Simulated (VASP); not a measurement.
# CdO2 (P-3m1) in VASP: notebook

Runs on CdO2. Level: PBEsol. Tasks: equation of state.

Program: VASP 6.6.1. These are calculated values, not measurements. Logs are shortened: lines on timing, memory, paths and dates and some standing lists are left out, and cuts for length are marked.

### 1 The crystal as given

It takes space group P-3m1 (No. 164, trigonal). The conventional cell has a = 3.370 Å, b = 3.370 Å, c = 3.596 Å, α = 90.00°, β = 90.00°, γ = 120.00°. Cd (site symmetry -3m) is surrounded by 6 O at 2.20 Å. O (site symmetry 3m) has 3 Cd at 2.20 Å and 3 O at 2.49 Å as nearest neighbours.

The cell comes from a database or a generator and needn't be the stable form of this composition.

### 2 Equation of state, PBEsol, 11.32 Å³/atom (a relaxed cell with its volume scaled by 0.96)

Contents of INCAR:

```
PREC = Accurate
ENCUT = 520
EDIFF = 1E-6
ISMEAR = -1
SIGMA = 0.05
LREAL = False
LASPH = True
NELM = 80
ALGO = Fast
ISIF = 2
LWAVE = False
LCHARG = False
GGA = PS
```

Contents of KPOINTS:

```
Automatic mesh
0
Gamma
  8 8 6
```

Contents of POSCAR:

```
CdO2                                    
1.0
    3.3245783278      0.0000000000     -0.0000000000
   -1.6622891639      2.8791692887     -0.0000000000
    0.0000000000      0.0000000000      3.5470015799
  Cd              O             
     1     2
Direct
     0.0000000000000000    1.0000000000000000    0.0000000000000000
     0.3333333332999970    0.6666666667000030    0.2850275579035497
     0.6666666667000030    0.3333333332999970    0.7149724420964501
```

Potentials or basis: VASP PAW PBE potentials, release 64 (Cd, O).

Command:

```bash
$ cat potpaw_PBE.64/Cd/POTCAR potpaw_PBE.64/O/POTCAR > POTCAR
$ mpirun -np 1 vasp_std > vasp.out
```

OUTCAR:

```text
PREC = Accurate
   ENCUT = 520
   EDIFF = 1E-6
   ISMEAR = -1
   LREAL = False
   LASPH = True
   NELM = 80
   ISIF = 2
   GGA = PS

 ion  position               nearest neighbor table
   1  0.000  0.000  0.000-   2 2.17   3 2.17   2 2.17   3 2.17   3 2.17   2 2.17
   2  0.333  0.667  0.285-   1 2.17   1 2.17   1 2.17
   3  0.667  0.333  0.715-   1 2.17   1 2.17   1 2.17

  LATTYP: Found a hexagonal cell.
 ALAT       =     3.3245783278
 C/A-ratio  =     1.0669026957

  Lattice vectors:

 A1 = (   3.3245783278,   0.0000000000,   0.0000000000)
 A2 = (  -1.6622891639,   2.8791692887,   0.0000000000)
 A3 = (   0.0000000000,   0.0000000000,   3.5470015799)

Analysis of symmetry for initial positions (statically):
=====================================================================
 Subroutine PRICEL returns:
 Original cell was already a primitive cell.

 Routine SETGRP: Setting up the symmetry group for a
 hexagonal supercell.

 Subroutine GETGRP returns: Found 12 space group operations
 (whereof 12 operations were pure point group operations)
 out of a pool of 24 trial point group operations.

The static configuration has the point symmetry D_3d.

Analysis of symmetry for dynamics (positions and initial velocities):
=====================================================================
 Subroutine PRICEL returns:
 Original cell was already a primitive cell.

 Routine SETGRP: Setting up the symmetry group for a
 hexagonal supercell.

 Subroutine GETGRP returns: Found 12 space group operations
 (whereof 12 operations were pure point group operations)
 out of a pool of 24 trial point group operations.

The dynamic configuration has the point symmetry D_3d.

 Subroutine INISYM returns: Found 12 space group operations
 (whereof 12 operations are pure point group operations),
 and found     1 'primitive' translations

----------------------------------------------------------------------------------------

                                     Primitive cell

  volume of cell :      33.9520

  direct lattice vectors                    reciprocal lattice vectors
     3.324578328  0.000000000  0.000000000     0.300790026  0.173661202  0.000000000
    -1.662289164  2.879169289  0.000000000     0.000000000  0.347322404  0.000000000
     0.000000000  0.000000000  3.547001580     0.000000000  0.000000000  0.281928265

  length of vectors
     3.324578328  3.324578328  3.547001580     0.347322404  0.347322404  0.281928265

[... 85 lines left out ...]
   NSW    =      0    number of steps for IOM
   IBRION =     -1    ionic relax: 0-MD 1-quasi-New 2-CG
   NFREE  =      0    steps in history (QN), initial steepest desc. (CG)
   ISIF   =      2    stress and relaxation
   ISYM   =      2    0-nonsym 1-usesym 2-fastsym
   POTIM  = 0.5000    time-step for ionic-motion
   TEBEG  =    0.0;   TEEND  =   0.0 temperature during run
   PSTRESS=    0.0 pullay stress
   NELECT =      24.0000    total number of electrons
   NUPDOWN=      -1.0000    fix difference up-down
   EMIN   =  10.00;   EMAX   =-10.00  energy-range for DOS
   EFERMI =   0.00;   METHOD = LEGACY
   ISMEAR =    -1;   SIGMA  =   0.05  broadening in eV -4-tet -1-fermi 0-gaus
   EFERMI_NEDOS =   21; number of points for ismear=-14 and -15
   IALGO  =     68    algorithm
   IMIX   =      4    mixing-type and parameters
     AMIX     =   0.40;   BMIX     =  1.00
     AMIX_MAG =   1.60;   BMIX_MAG =  1.00
  volume/ion in A,a.u.               =      11.32        76.37
  Fermi-wavevector in a.u.,A,eV,Ry     =   1.458334  2.755851 28.936009  2.126737
  Thomas-Fermi vector in A             =   2.575030
   LORBIT       =      0    0 simple, 1 ext, 2 COOP (PROOUT), +10 PAW based schemes
   GGA     = PS    functional components
   LHFCALC =     F    Hartree Fock is set to
   AEXX    =    0.0000 exact exchange contribution
   IVDW    =     0    specifies the selected vdW correction
   LEPSILON=     F    determine dielectric tensor
   LRPA    =     F    only Hartree local field effects (RPA)
 non-spin polarized calculation
 RMM-DIIS sequential band-by-band and
  energy-cutoff  :      520.00
  volume of cell :       33.95
 maximum number of plane-waves:       931
 NGX is ok and might be reduce to    28
   NGX = 13   NGY = 13   NGZ = 13

 number of electron      23.9999994 magnetization

 Free energy of the ion-electron system (eV)
  ---------------------------------------------------
  ext. energy  EPLUGINS =         0.00000000
  ---------------------------------------------------
  free energy    TOTEN  =       -11.53013731 eV

  energy without entropy =      -11.50856715  energy(sigma->0) =      -11.51935223

 E-fermi :   1.5903     XC(G=0): -11.9320

 val. band max:        1.5713843736   @ k =   0.3750   0.1250   0.5000
 cond. band min:       1.5983569903   @ k =   0.1250  -0.0000   0.1667
 fundamental gap:      0.0269726167
 Fermi energy:         1.5903374034

 k-point     1 :       0.0000    0.0000    0.0000
  band No.  band energies     occupation
      1     -16.9063      2.00000
      2     -14.2476      2.00000
      3      -6.4003      2.00000
      4      -6.4003      2.00000
      5      -6.1768      2.00000
      6      -5.0470      2.00000
[... 433 lines left out ...]
      3      -5.8462      2.00000
      4      -5.6321      2.00000
      5      -5.3132      2.00000
      6      -5.1309      2.00000
[... 8 lines left out ...]
     15      12.1669      0.00000
     16      13.9586      0.00000

 [... further k-points ...]

------------------------ aborting loop because EDIFF is reached ----------------------------------------

  FORCE on cell =-STRESS in cart. coord.  units (eV):
  Direction    XX          YY          ZZ          XY          YZ          ZX
  --------------------------------------------------------------------------------------
  -------------------------------------------------------------------------------------
  Total        1.5053601      1.5053601      0.9862413      0.0000000     -0.0000000      0.0000000
  in kB       71.0371969     71.0371969     46.5402409      0.0000000     -0.0000000      0.0000000
  external PRESSURE =      62.8715449 kB  Pullay stress =       0.0000000 kB

 VOLUME and BASIS-vectors are now :
 -----------------------------------------------------------------------------
  energy-cutoff  :      520.00
  volume of cell :       33.95
      direct lattice vectors                 reciprocal lattice vectors
     3.324578328  0.000000000  0.000000000     0.300790026  0.173661202  0.000000000
    -1.662289164  2.879169289  0.000000000     0.000000000  0.347322404  0.000000000
     0.000000000  0.000000000  3.547001580     0.000000000  0.000000000  0.281928265

 POSITION                                       TOTAL-FORCE (eV/Angst)
 -----------------------------------------------------------------------------------
      0.00000      0.00000      0.00000        -0.000000      0.000000      0.000000
     -0.00000      1.91945      1.01099         0.000000     -0.000000      0.220462
      1.66229      0.95972      2.53601        -0.000000      0.000000     -0.220462
 -----------------------------------------------------------------------------------
    total drift:                                0.000000     -0.000000      0.000000

  FREE ENERGIE OF THE ION-ELECTRON SYSTEM (eV)
  ---------------------------------------------------
  free  energy   TOTEN  =       -11.5301373125 eV

  energy  without entropy=      -11.5085671510  energy(sigma->0) =      -11.51935223
```

OSZICAR:

```text
N       E                     dE             d eps       ncg     rms          rms(c)
DAV:   1     0.165426025989E+03    0.16543E+03   -0.14516E+04  1656   0.153E+03
DAV:   2    -0.755036119067E+01   -0.17298E+03   -0.16983E+03  1976   0.363E+02
DAV:   3    -0.132248803304E+02   -0.56745E+01   -0.56503E+01  1720   0.743E+01
DAV:   4    -0.132464422299E+02   -0.21562E-01   -0.21561E-01  2024   0.463E+00
DAV:   5    -0.132465084926E+02   -0.66263E-04   -0.66263E-04  1744   0.216E-01    0.126E+01
RMM:   6    -0.118138980074E+02    0.14326E+01   -0.72302E+00  1600   0.226E+01    0.168E+01
RMM:   7    -0.115709497584E+02    0.24295E+00   -0.58636E-01  1622   0.879E+00    0.728E+00
RMM:   8    -0.115353257589E+02    0.35624E-01   -0.17092E-01  1674   0.437E+00    0.202E+00
RMM:   9    -0.115306906957E+02    0.46351E-02   -0.87364E-03  1758   0.112E+00    0.306E-01
RMM:  10    -0.115301625896E+02    0.52811E-03   -0.38409E-03  1770   0.445E-01    0.572E-02
RMM:  11    -0.115301356009E+02    0.26989E-04   -0.23171E-04  1767   0.122E-01    0.275E-02
RMM:  12    -0.115301366862E+02   -0.10853E-05   -0.27486E-05  1699   0.370E-02    0.631E-03
RMM:  13    -0.115301373125E+02   -0.62627E-06   -0.58399E-06  1349   0.182E-02
   1 F= -.11530137E+02 E0= -.11519352E+02  d E =-.215702E-01
```

It took 20 s on 1 thread of Intel Xeon Platinum 8488C (Sapphire Rapids), shared host; peak memory 0.17 GiB.

What came out:

```
Free energy            : -11.5301 eV
Pressure               : 6.3 GPa
Largest force          : 0.220 eV/Å
Band gap on the k mesh : none (metal or under the smearing width)
```

Caveat: the PAW data sets were made with another functional, which shifts forces and pressure a little.

### 3 Equation of state, PBEsol, 11.55 Å³/atom (a relaxed cell with its volume scaled by 0.98)

INCAR is that of step 2.

KPOINTS is that of step 2.

Contents of POSCAR:

```
CdO2                                    
1.0
    3.3475071788      0.0000000000     -0.0000000000
   -1.6737535894      2.8990262561     -0.0000000000
    0.0000000000      0.0000000000      3.5714644328
  Cd              O             
     1     2
Direct
     0.0000000000000000    1.0000000000000000    0.0000000000000000
     0.3333333332999970    0.6666666667000030    0.2850275579035497
     0.6666666667000030    0.3333333332999970    0.7149724420964501
```

Potentials or basis: VASP PAW PBE potentials, release 64 (Cd, O).

Command:

```bash
$ cat potpaw_PBE.64/Cd/POTCAR potpaw_PBE.64/O/POTCAR > POTCAR
$ mpirun -np 1 vasp_std > vasp.out
```

Run time: 21 s. Hardware: 1 thread of Intel Xeon Platinum 8488C (Sapphire Rapids), shared host; peak memory 0.16 GiB.

Results (log left out):

- Free energy: -11.5515 eV
- Pressure: 3.0 GPa
- Largest force: 0.106 eV/Å
- Band gap on the k mesh: none (metal or under the smearing width)

Caveat: the PAW data sets were made with another functional, which shifts forces and pressure a little.

### 4 Equation of state, PBEsol, 11.79 Å³/atom

INCAR is that of step 3.

KPOINTS is that of step 3.

Contents of POSCAR:

```
CdO2                                    
1.0
    3.3701261567      0.0000000000     -0.0000000000
   -1.6850630783      2.9186148656     -0.0000000000
    0.0000000000      0.0000000000      3.5955966812
  Cd              O             
     1     2
Direct
     0.0000000000000000    1.0000000000000000    0.0000000000000000
     0.3333333332999970    0.6666666667000030    0.2850275579035497
     0.6666666667000030    0.3333333332999970    0.7149724420964501
```

Command:

```bash
$ cat potpaw_PBE.64/Cd/POTCAR potpaw_PBE.64/O/POTCAR > POTCAR
$ mpirun -np 1 vasp_std > vasp.out
```

It took 23 s on 1 thread of Intel Xeon Platinum 8488C (Sapphire Rapids), shared host; peak memory 0.17 GiB.

Results (log left out):

| Item | Value |
| --- | --- |
| Free energy | -11.5594 eV |
| Pressure | 0.1 GPa |
| Band gap on the k mesh | none (metal or under the smearing width) |

Caveat: the PAW data sets were made with another functional, which shifts forces and pressure a little.

### 5 Equation of state, PBEsol, 12.02 Å³/atom (a relaxed cell with its volume scaled by 1.02)

INCAR is that of step 4.

KPOINTS is that of step 4.

Contents of POSCAR:

```
CdO2                                    
1.0
    3.3924455234      0.0000000000     -0.0000000000
   -1.6962227617      2.9379440041     -0.0000000000
    0.0000000000      0.0000000000      3.6194092737
  Cd              O             
     1     2
Direct
     0.0000000000000000    1.0000000000000000    0.0000000000000000
     0.3333333332999970    0.6666666667000030    0.2850275579035497
     0.6666666667000030    0.3333333332999970    0.7149724420964501
```

Command:

```bash
$ cat potpaw_PBE.64/Cd/POTCAR potpaw_PBE.64/O/POTCAR > POTCAR
$ mpirun -np 1 vasp_std > vasp.out
```

It took 21 s on 1 thread of Intel Xeon Platinum 8488C (Sapphire Rapids), shared host; peak memory 0.16 GiB.

It converged, with:

```yaml
Free_energy: -11.5553 eV
Pressure: -2.4 GPa
Largest_force: 0.097 eV/Å
Band_gap_on_the_k_mesh: none (metal or under the smearing width)
```

Caveat: the PAW data sets were made with another functional, which shifts forces and pressure a little.

### 6 Equation of state, PBEsol, 12.26 Å³/atom (a relaxed cell with its volume scaled by 1.04)

INCAR is that of step 5.

KPOINTS is that of step 5.

Contents of POSCAR:

```
CdO2                                    
1.0
    3.4144750077      0.0000000000     -0.0000000000
   -1.7072375038      2.9570220972     -0.0000000000
    0.0000000000      0.0000000000      3.6429125899
  Cd              O             
     1     2
Direct
     0.0000000000000000    1.0000000000000000    0.0000000000000000
     0.3333333332999970    0.6666666667000030    0.2850275579035497
     0.6666666667000030    0.3333333332999970    0.7149724420964501
```

Potentials or basis: VASP PAW PBE potentials, release 64 (Cd, O).

Command:

```bash
$ cat potpaw_PBE.64/Cd/POTCAR potpaw_PBE.64/O/POTCAR > POTCAR
$ mpirun -np 1 vasp_std > vasp.out
```

It took 20 s on 1 thread of Intel Xeon Platinum 8488C (Sapphire Rapids), shared host; peak memory 0.17 GiB.

The run converged. Its results:

| Item | Value |
| --- | --- |
| Free energy | -11.5404 eV |
| Pressure | -4.7 GPa |
| Largest force | 0.186 eV/Å |
| Band gap on the k mesh | none (metal or under the smearing width) |

Caveat: the PAW data sets were made with another functional, which shifts forces and pressure a little.

### 7 Equation of state, PBEsol

This step only gathers the single runs of the series.

What came out:

```yaml
Equilibrium_volume: 11.82 Å³/atom
Bulk_modulus_at_fixed_shape_and_positions: 134 GPa
Pressure_derivative_of_the_bulk_modulus: "4.8 (rough: it moves with the points fitted)"
```

Energy against volume, from the lowest point:
| volume (Å³/atom) | energy (meV/atom) |
| --- | --- |
| 11.317 | 9.76 |
| 11.553 | 2.63 |
| 11.789 | 0.00 |
| 12.025 | 1.38 |
| 12.260 | 6.34 |

Caveat: the cell was scaled at fixed shape and fractional positions, which overstates the stiffness of a crystal with free parameters, most of all of layers and chains; the PAW data sets were made with another functional, which shifts forces and pressure a little.

### 8 For comparison

An earlier run on the cell as given: functional PBE; potentials or basis VASP PAW PBE potentials, release 64 (Cd, O); cutoff 520 eV; k mesh 9 × 9 × 7; occupations fermi-dirac, width 0.05 eV; no spin polarisation.

- Pressure: -4.1 GPa
- Largest force: 0.022 eV/Å
- Band gap on the k mesh: none (metal or under the smearing width)
